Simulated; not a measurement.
The system is EuO.

```
Eu O
1.0
     0.00000    2.57195    2.57195
     2.57195    0.00000    2.57195
     2.57195    2.57195    0.00000
Eu O
1 1
Cartesian
  0.0000 0.0000 0.0000
  2.5720 2.5720 2.5720
```

Base run:

| Item | Value |
| --- | --- |
| Program | unnamed code |
| Functional | revPBE |
| Potentials or basis | built-in PAW |
| Cutoff | 420 eV (not typed: the program's choice for these potentials) |
| k mesh | 9 × 9 × 9 |
| Occupations | fermi-dirac, width 0.05 eV |
| Spin | collinear spin, ferromagnetic start |
| Starting moments | [7.0, 0.0] μB |

Its results: band gap on the k mesh none (metal or under the smearing width); pressure -1.5 GPa; net moment 6.99 μB per cell; site moments Eu +6.63; O -0.09 μB.

**Question.** The run is repeated on the same cell with these changes: functional from revPBE to PBEsol; occupations from fermi-dirac, width 0.05 eV to gaussian, width 0.1 eV. What comes out?

**Answer.** Band gap on the k mesh none (metal or under the smearing width); pressure -9.1 GPa; net moment 6.97 μB per cell; site moments Eu +6.61; O -0.08 μB.

Caveats: spin-orbit coupling is left out, which moves the levels of the heavy elements; a cell with one magnetic atom can't hold antiferromagnetic order, which such compounds often take; without U or exact exchange the f levels are misplaced, which can close gaps and shift moments and volumes; the PAW data sets come from PBE, with cores solved anew for the run's functional, which leaves a small shift of forces and pressure.

Wall-clock times with 2 atoms in the input: PBEsol single point, 2.1 s on 2 threads of Intel Xeon Platinum 8375C (Ice Lake); revPBE band structure, 4.4 s on 2 threads of Arm Neoverse V1. Launch command: `dft run input.yaml --threads 2 --pin off --max-ram 5632MiB --backend cpu --events-out ev --progress --plain --runs-dir out`. This isn't a like-for-like benchmark. The hosts were shared with other jobs. The program was a development build.
